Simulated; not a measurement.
# Yb on a Hf site in HfSiO4: two starts of the same cell (charge -2)

Computed with a plane-wave PAW code (scalar-relativistic, PAW set soft_2): PBE+U (Yb 6 eV), one run with spin polarisation and one without, 420 eV cutoff, k-mesh 2×2×2.

The host crystal:

```
Hf Si O
1.0
    -3.32245    3.32245    3.00747
     3.32245   -3.32245    3.00747
     3.32245    3.32245   -3.00747
Hf Si O
2 2 8
Direct
  0.00000 0.00000 0.00000
  0.75000 0.25000 0.50000
  0.25000 0.75000 0.50000
  0.50000 0.50000 0.00000
  0.13473 0.31894 0.81579
  0.06894 0.75315 0.68421
  0.06894 0.38473 0.31579
  0.50315 0.31894 0.18421
  0.68106 0.49685 0.81579
  0.61527 0.93106 0.68421
  0.24685 0.93106 0.31579
  0.68106 0.86527 0.18421
```

The dopant sits at (0.000, 0.000, 0.000) in fractions of that cell, in a supercell of 36 atoms (matrix rows [[0,1,1],[-1,0,-1],[-1,-2,0]]). It takes 1 of 6 such atoms, so the crystal is heavily doped. The two runs start Yb with different moments and its neighbours at different distances; then the atoms relax.

| start | starting moment on Yb (μB) | final moment along the start's (μB) | moment of the cell (μB) | 4f electrons (Löwdin, with covalent weight) | nearest neighbours (Å) | gap on the mesh (eV) | carrier in a band of the host |
| --- | --- | --- | --- | --- | --- | --- | --- |
| first (2.17 to 2.38 Å to the neighbours) | 0 | 0.00 | 0.00 | – | 8 O at 2.19 to 2.47 | 0.99 | no |
| second (2.09 to 2.37 Å to the neighbours) | 1 | 0.00 | 0.00 | 13.9 | 8 O at 2.19 to 2.47 | 0.99 | no |

Problem. Which start ends lower?

Solution. Neither: both end within 0.01 eV, with a moment that matches Yb2+ (4f14).

Caveats: a moment set at the start was lost; open f or d shells may hold a state above the lowest; the supercell is small; the atoms kept the symmetry of the start, so a distorted state could lie lower.

Time and hardware: 9 of the runs behind this needed 4.3 s to 2.9 min of wall time each (median 32 s), on 8 threads of Arm Neoverse V2. For example: PBE single point (36 atoms), 4.3 s; PBE cell relaxation (2 runs, 12 atoms), 5.5 to 11 s each; PBE+U relaxation (4 runs, 36 atoms), 32 s to 2.9 min each; PBE phonon run, 85 s. Launch command: `dft run input.yaml --threads 8 --pin off --max-ram 16384MiB --backend cpu --events-out ev --progress --plain --runs-dir out`. Each time covers all that its run computed. The machines were shared with other jobs. The program was a development build.
